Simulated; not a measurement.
# MnAu2 (I4/mmm): band structure with PBE

Aim: the band structure of MnAu2 with PBE.

Everything below comes from runs of the program. Logs are shortened: lines on timing, memory, paths and dates and some standing lists are left out, and cuts for length are marked.

## Step 1: Starting point

The structure is tetragonal, space group I4/mmm (No. 139). The conventional cell has a = 3.363 Å, b = 3.363 Å, c = 8.592 Å, α = 90.00°, β = 90.00°, γ = 90.00°. Around Au (site symmetry 4mm) lie 5 Au at 2.58 to 2.93 Å and 4 Mn at 2.70 Å. Mn (site symmetry 4/mmm) is surrounded by 10 Au at 2.70 to 3.01 Å.

## Step 2: Band structure, PBE, collinear spin, ferromagnetic start

The input, input.yaml:

```yaml
crystal:
  lattice:
    - [-1.6815, 1.6815, 4.296]
    - [1.6815, -1.6815, 4.296]
    - [1.6815, 1.6815, -4.296]
  atoms:
    - { symbol: Au, position: [0.65, 0.65, 0.0] }
    - { symbol: Au, position: [0.35, 0.35, 0.0] }
    - { symbol: Mn, position: [0.0, 0.0, 0.0], spin: 4.0 }
hamiltonian:
  xc: pbe
  pseudopotentials: { kind: paw }
magnetization:
  spin_polarized: true
kpoints:
  mp_grid: { grid: [8, 8, 8] }
  band_path:
    path:
      - [[0.0, 0.0, 0.0], [-0.5, 0.5, 0.0], [-0.5, 0.5, -0.0766011346], [-0.2883005673, 0.2883005673, -0.2883005673], [0.0, 0.0, 0.0], [0.5, 0.5, -0.5], [0.2883005673, 0.7116994327, -0.7116994327], [0.0, 0.5, -0.5], [-0.25, 0.75, -0.25], [0.0766011346, 0.9233988654, -0.5], [0.5, 0.5, -0.5]]
      - [[-0.5, 0.5, 0.0], [-0.25, 0.75, -0.25]]
    npoints: 14
scf:
  occupations: { method: fermi_dirac, width: 0.05 }
  n_extra_bands: 7
output:
  forces: true
  stress: true
  eigenvalues: true
  fatbands: true
```

Potentials or basis: built-in PAW.

The run is started by

```console
> dft run input.yaml --threads 2 --pin off --max-ram 5632MiB --backend cpu --events-out ev --progress --plain --runs-dir out
```

The program printed:

```text
Warning: the band count 34 (scf.n_extra_bands) hosts the net moment |M| = 4.0000 μB (N_el = 53) but caps the reachable moment at 2·n_bands − N_el = 15.0000 μB, below the 35 bands that the automatic rule leaves for it — a moment growing past the seed, or the majority channel's smearing tail, pins there with fewer empty majority states than that count leaves; raise or omit scf.n_extra_bands unless the cap is intended
Warning: RAYON_NUM_THREADS=2 ignored (pool sized by the plan → 2); use --threads N
basis.fft_grid_basis auto: the FFT boxes are laid along the combinations [[1, 0, 1], [0, 1, 1], [0, 0, 1]] of the cell's own vectors, 3.363, 3.363 and 4.910 Å long. The dense box has 24×24×36 points. Along the cell's own vectors, as sized, it would have 36×36×36, 2.25 times as many. Of the 16 symmetry operations that the crystal satisfies within crystal.symmetry.tolerance (time reversal apart; of a slab, those that keep its plane) the dense box along the cell's own vectors carries 16, and the one as laid loses 12 of those. basis.fft_grid_basis: typed keeps the cell's own vectors: state it where this run's energies or levels are differenced outside the engine with another run's, or held beside a run that keeps those vectors.
scf.n_extra_bands = 7 over 27 filled bands (N_el = 53.0): the run solves 34 bands
Engine: dft, aarch64-unknown-linux-gnu
Pseudopotentials: kind: paw
Pseudopotential: Au, paw, valence charge 19, recommended cutoff 420 eV (normal), Au.paw
Pseudopotential: Mn, paw, valence charge 15, recommended cutoff 420 eV (normal), Mn.paw
Functional definition: PBE
  parameter kappa = 0.804
  parameter beta = 0.06672455060314922
  exchange = pbe_x(kappa = kappa, mu = beta*pi^2/3)
  correlation = pbe_c(beta = beta)
Crystal: 3 atoms, lattice volume = 48.587 Å³
Basis set: ecut = 420 eV, 963 PW (Γ), FFT grids on a1+a3, a2+a3, a3, exchange–correlation on 48×48×72 points (8 copies of the dense FFT grid, shifted against one another)
Bands: 34, of which v1, the nominal top of the filled ones, is band 27 counted from 1 (26 counted from 0)
Symmetry: 16 space group operations
Space group: I4/mmm (ITA 139), of the structure as read, at distance tolerance 3.6e-5 Å
Magnetic group: BNS 139.531 (UNI 1191), of the structure as read, at distance tolerance 3.6e-5 Å
k-points: 59 of 512
Non-local potential: Au, projectors of the file, l = 0: 3, l = 1: 2, l = 2: 2, l = 3: 1
Non-local potential: Mn, projectors of the file, l = 0: 3, l = 1: 2, l = 2: 3, l = 3: 1
PAW form: soft (Blöchl's): semilocal exchange-correlation on the pseudo side does not see the compensation charge
PAW one-centre angular grid: Au, 590 points (default); XC on 64 Gauss nodes
PAW one-centre angular grid: Mn, 590 points (default); XC on 64 Gauss nodes
Initial density: superposition of atomic densities (chi_scale 0.1, normalization cell, long waves kept (reshape's long-wave potential 0.00 eV rms))
Starting moments: Σ|m| = 4 μB on 1 of 3 sites
Initial wavefunctions: pseudopotential atomic-orbital guess
Functional: x = pbe(κ = 0.804, μ = 0.2195149727645171), c = pbe(β = 0.06672455060314922)
SCF iter   1: F=—  HF=-30200.990039 eV  |F-HF|=—  |Δ(HF+E_count)|=         —  Δρ=1.20e-1 (↑9.56e-2 ↓1.20e-1)  dr2=3.49e1  dr2_m=1.09e-1  M=3.573 μB ∫|m|=3.727 μB  β_m=0.30  ethr=3.10e-3  ⟨swp⟩=5.2  Hψ=13714  notcnv=0
Mixer restart at iter 1: flushing history
preconditioner: auto → Kerker (q_TF=auto, 2.768 Å⁻¹)  [metal: Δε(μ)=0.023 eV  Ē_g=8.305 eV  σ=0.050 eV  W_gap=0.11  n_scr=14 (ndim 8)  ℏωp=28.7 eV  f_vac=0.000  D(μ)=1.63/eV (n_scr^D=10)]
spin=Collinear: Kerker preconditioning applied to the charge; magnetization (m = ρ↑ − ρ↓) channel mixes plain (no charge-response kernel on spin).
SCF iter   2: F=—  HF=-30199.123491 eV  |F-HF|=—  |Δ(HF+E_count)|=    1.87e0  Δρ=5.40e-2 (↑4.39e-2 ↓5.40e-2)  dr2=9.04e0  dr2_m=2.25e-2  M=3.790 μB ∫|m|=3.976 μB  β_m=0.41  ethr=3.10e-3  ⟨swp⟩=3.0  Hψ=8395  notcnv=0  defer=133
SCF iter   3: F=—  HF=-30197.787220 eV  |F-HF|=—  |Δ(HF+E_count)|=    1.34e0  Δρ=1.65e-2 (↑1.65e-2 ↓1.55e-2)  dr2=1.12e0  dr2_m=9.85e-3  M=3.895 μB ∫|m|=4.116 μB  β_m=0.52  ethr=3.10e-3  ⟨swp⟩=2.8  Hψ=7411  notcnv=0  defer=145
SCF iter   4: F=—  HF=-30197.524205 eV  |F-HF|=—  |Δ(HF+E_count)|=   2.63e-1  Δρ=1.09e-2 (↑8.53e-3 ↓1.09e-2)  dr2=1.25e-1  dr2_m=4.19e-3  M=3.948 μB ∫|m|=4.193 μB  β_m=0.68  ethr=2.11e-3  ⟨swp⟩=2.3  Hψ=5805  notcnv=0  defer=156
SCF iter   5: F=—  HF=-30197.577386 eV  |F-HF|=—  |Δ(HF+E_count)|=   5.32e-2  Δρ=7.74e-3 (↑2.62e-3 ↓7.74e-3)  dr2=4.54e-2  dr2_m=3.82e-3  M=3.983 μB ∫|m|=4.234 μB  β_m=0.84  ethr=2.36e-4  ⟨swp⟩=3.0  Hψ=8261  notcnv=0  defer=161
SCF iter   6: F=—  HF=-30197.587910 eV  |F-HF|=—  |Δ(HF+E_count)|=   1.05e-2  Δρ=1.73e-3 (↑1.73e-3 ↓1.33e-3)  dr2=8.07e-4  dr2_m=8.34e-4  M=3.997 μB ∫|m|=4.249 μB  β_m=0.92  ethr=8.57e-5  ⟨swp⟩=2.5  Hψ=7115  notcnv=0  defer=161
SCF iter   7: F=—  HF=-30197.588011 eV  |F-HF|=—  |Δ(HF+E_count)|=   1.01e-4  Δρ=2.39e-4 (↑2.19e-4 ↓2.39e-4)  dr2=9.00e-5  dr2_m=7.36e-7  M=3.997 μB ∫|m|=4.250 μB  β_m=0.96  ethr=1.52e-6  ⟨swp⟩=2.0  Hψ=6709  notcnv=0  defer=160
SCF iter   8: F=—  HF=-30197.587995 eV  |F-HF|=—  |Δ(HF+E_count)|=   1.60e-5  Δρ=1.01e-4 (↑1.01e-4 ↓8.14e-5)  dr2=2.11e-5  dr2_m=2.67e-7  M=3.996 μB ∫|m|=4.249 μB  β_m=0.98  ethr=1.70e-7  ⟨swp⟩=2.2  Hψ=5943  notcnv=0  defer=160
SCF iter   9: F=—  HF=-30197.587992 eV  |F-HF|=—  |Δ(HF+E_count)|=   3.15e-6  Δρ=3.79e-5 (↑3.29e-5 ↓3.79e-5)  dr2=8.48e-7  dr2_m=4.61e-7  M=3.996 μB ∫|m|=4.250 μB  β_m=0.99  ethr=3.98e-8  ⟨swp⟩=2.4  Hψ=5697  notcnv=0  defer=160
SCF iter  10: F=—  HF=-30197.587992 eV  |F-HF|=—  |Δ(HF+E_count)|=   1.77e-7  Δρ=1.12e-5 (↑3.23e-6 ↓1.12e-5)  dr2=9.79e-8  dr2_m=1.21e-8  M=3.996 μB ∫|m|=4.250 μB  β_m=0.99  ethr=1.60e-9  ⟨swp⟩=2.2  Hψ=5627  notcnv=0  defer=160
SCF iter  11: F=-30197.587992 eV  HF=-30197.587992 eV  |F-HF|=2.79e-8  |Δ(HF+E_count)|=   2.95e-8  Δρ=4.12e-6 (↑4.12e-6 ↓3.66e-6)  dr2=3.06e-8  dr2_m=1.02e-10  M=3.996 μB ∫|m|=4.249 μB  ethr=1.85e-10  ⟨swp⟩=7.0  Hψ=15200  notcnv=0
SCF 1 converged in 11 iterations: F = -30197.587992 eV  dr2 = 3.06e-8
NSCF: frozen V_eff on 156 k-points
SCF converged after 11 iterations
Magnetization: 3.9963 μB (28.4981 up, 24.5019 down)
Absolute magnetization: 4.2524 μB (∫|ρ↑−ρ↓|, with the PAW one-centre terms)
Spin contamination: 0.1736 ħ² per cell (⟨S²⟩ above its minimum at these occupations)
Per-site moments (μB) at R_I (Å): [(0.07989230244302892, 1.06326), (0.07989230244302843, 1.06326), (3.7972492992908635, 1.115725950940967)]
Free energy (F): -30197.587992 eV
Harris-Foulkes:  -30197.587992 eV  (|F-HF|=2.79e-8)
Internal energy: -30197.578738 eV  (E = F + TS)
E sigma→0 (E₀):  -30197.583365 eV
Entropy (-TS):   -0.009254 eV (-3.085 meV/atom)
Fermi energy:    19.158602 eV
--- Per-component energies (eV) ---
  E_band       = -662.592373
  E_kinetic    = 1512.247613
  E_local      = -5361.350883  (includes V_loc(G=0)·N_el)
  E_nonlocal   = 393.971619
  E_hartree    = 2257.753879
  E_xc         = -569.978943
  E_vxc        = -696.361394  (∫ρ·V_xc dr)
  E_paw        = -20716.504776  (= ΣΔE_a)
  E_vpaw       = -1026.601952  (= ΣTr[D̂ρ^β])
  E_aug_tail   = 0.002777  (compensation charges beyond the density's cutoff)
  E_ewald      = -7713.720024
  E_smearing   = -0.009254  (= −TS)
  E_closure    = 0.000000  (closes the sum)
  Σ components = -30197.587992   (vs F -30197.587992, Δ=0.00e0)
--- Forces (eV/Å), atoms counted from 1 ---
  atom   1  Au     0.00000000     0.00000000     2.12404824
  atom   2  Au    -0.00000000     0.00000000    -2.12404824
  atom   3  Mn    -0.00000000     0.00000000     0.00000000
  max |Σ_I F_I| component: 3.12e-17 eV/Å
--- Stress (GPa, compression-positive) ---
        5.646753      -0.000000       0.000000
       -0.000000       5.646753      -0.000000
        0.000000       0.000000      15.685101
  P = ⅓ Tr σ = 8.9929 GPa (89.929 kbar)
--- Band table (eV; the first three rows and the last of 118) ---
  k-point 0 ↑: bands = ["-86.7331", "-86.7161", "-62.0872", "-38.3454", "-38.1524", "-38.1524", "-38.1221", "-38.1221", "-38.0875", "-30.8427", "-30.8427", "-30.8138", "9.5225", "13.4096", "13.4301", "13.6088", "13.7319", "14.0392", "14.6214", "14.6214", "14.9287", "14.9287", "15.9640", "16.0142", "16.6795", "16.6795", "17.2077", "17.7002", "21.3339", "22.3828", "28.2919", "28.2919", "28.8066", "28.8066"]
  k-point 1 ↑: bands = ["-86.7326", "-86.7165", "-62.0870", "-38.3427", "-38.1558", "-38.1512", "-38.1311", "-38.1233", "-38.0861", "-30.8451", "-30.8444", "-30.8133", "10.0038", "13.5394", "13.5446", "13.6069", "13.6098", "14.0307", "14.1475", "14.7070", "14.8836", "14.8958", "15.6269", "16.2038", "16.7205", "17.1519", "17.3295", "17.8282", "21.8791", "22.8083", "25.7601", "26.2012", "26.9093", "27.5842"]
  k-point 2 ↑: bands = ["-86.7313", "-86.7174", "-62.0865", "-38.3344", "-38.1638", "-38.1552", "-38.1442", "-38.1262", "-38.0864", "-30.8499", "-30.8487", "-30.8124", "11.1595", "12.9643", "13.5118", "13.8396", "13.8415", "14.0569", "14.2797", "14.2917", "14.8779", "15.3745", "16.1208", "16.2408", "16.7638", "17.0668", "17.5677", "17.6699", "23.1551", "23.1610", "24.2542", "24.7235", "24.9073", "25.5031"]
  k-point 58 ↓: bands = ["-86.6609", "-86.6561", "-57.9474", "-38.2115", "-38.0959", "-38.0959", "-38.0583", "-38.0248", "-38.0248", "-26.7769", "-26.7769", "-26.7627", "11.7736", "12.2472", "12.5263", "12.7877", "13.7773", "13.7773", "14.8149", "14.9900", "15.3993", "16.1903", "16.1903", "16.9712", "20.1057", "20.5636", "20.5636", "20.7537", "20.9555", "24.3258", "24.3258", "29.9584", "30.0271", "32.7525"]
```

Wall time 13 s (2 threads of Arm Neoverse V2, shared host); peak memory 0.46 GiB.

Results:

```yaml
Free_energy: -30197.5880 eV
Pressure: 9.0 GPa
Largest_force: 2.124 eV/Å
Band_gap_on_the_k_mesh: none (metal or under the smearing width)
Net_moment: 4.00 μB per cell
Absolute_moment: 4.25 μB per cell
Site_moments: Au +0.08; Mn +3.80 μB
```

Forces in eV/Å, atoms in the order of the input:
```
Au   0.000  0.000  2.124
Au   0.000  0.000 -2.124
Mn   0.000  0.000  0.000
```

Levels at the corners of the path, in eV from the Fermi level:
Spin up:
```
point  band 24  band 25  band 26  band 27  band 28  band 29  band 30  band 31  band 32  band 33
    Γ    -3.14    -2.48    -2.48    -1.95    -1.46     2.18     3.22     9.13     9.13     9.65
    X    -2.78    -2.16    -1.99    -1.43    -1.38     2.06     2.69     3.62     4.11     4.94
    Y    -2.63    -2.13    -2.11    -1.44    -0.66     1.46     1.68     3.19     5.52     6.18
    S    -2.58    -2.41    -2.09    -1.68    -1.38    -1.35    -1.33     7.41     8.53     9.99
    Γ    -3.14    -2.48    -2.48    -1.95    -1.46     2.18     3.22     9.13     9.13     9.65
    Z    -2.33    -2.24    -1.77    -1.60    -1.60    -1.11     4.89     4.89    10.24    10.37
   S1    -2.58    -2.41    -2.09    -1.68    -1.38    -1.35    -1.33     7.41     8.53     9.99
    N    -2.34    -2.31    -1.61    -1.55    -1.21    -1.17    -0.17     4.44    10.17    11.31
    P    -2.97    -2.97    -1.99    -1.97     1.01     1.01     2.03     2.98     5.75     6.03
   Y1    -2.63    -2.13    -2.11    -1.44    -0.66     1.46     1.68     3.19     5.52     6.18
    Z    -2.33    -2.24    -1.77    -1.60    -1.60    -1.11     4.89     4.89    10.24    10.37
    X    -2.78    -2.16    -1.99    -1.43    -1.38     2.06     2.69     3.62     4.11     4.94
    P    -2.97    -2.97    -1.99    -1.97     1.01     1.01     2.03     2.98     5.75     6.03
```
Spin down:
```csv
point,band 21,band 22,band 23,band 24,band 25,band 26,band 27,band 28,band 29,band 30
Γ,-4.17,-4.17,-3.15,-1.00,0.81,0.81,1.13,1.65,3.37,3.94
X,-3.10,-2.72,-2.29,-1.20,-0.85,1.03,1.19,2.07,2.69,3.89
Y,-2.95,-2.84,-2.42,-1.26,-0.71,1.08,1.20,2.12,2.83,2.98
S,-2.95,-2.71,-2.67,-2.35,-1.86,1.14,1.16,1.41,1.88,2.03
Γ,-4.17,-4.17,-3.15,-1.00,0.81,0.81,1.13,1.65,3.37,3.94
Z,-3.76,-2.97,-2.97,-2.19,0.95,1.40,1.40,1.60,1.80,5.17
S1,-2.95,-2.71,-2.67,-2.35,-1.86,1.14,1.16,1.41,1.88,2.03
N,-3.64,-2.83,-2.69,-2.22,0.03,0.70,1.30,1.44,1.95,2.13
P,-3.10,-2.78,-2.27,-0.99,-0.99,0.98,2.07,2.14,2.14,3.53
Y1,-2.95,-2.84,-2.42,-1.26,-0.71,1.08,1.20,2.12,2.83,2.98
Z,-3.76,-2.97,-2.97,-2.19,0.95,1.40,1.40,1.60,1.80,5.17
X,-3.10,-2.72,-2.29,-1.20,-0.85,1.03,1.19,2.07,2.69,3.89
P,-3.10,-2.78,-2.27,-0.99,-0.99,0.98,2.07,2.14,2.14,3.53
```

Caveat: spin-orbit coupling is left out, which moves the levels of the heavy elements; forces of over 1 eV/Å show positions far from the minimum, so gaps and moduli don't describe the material at rest.
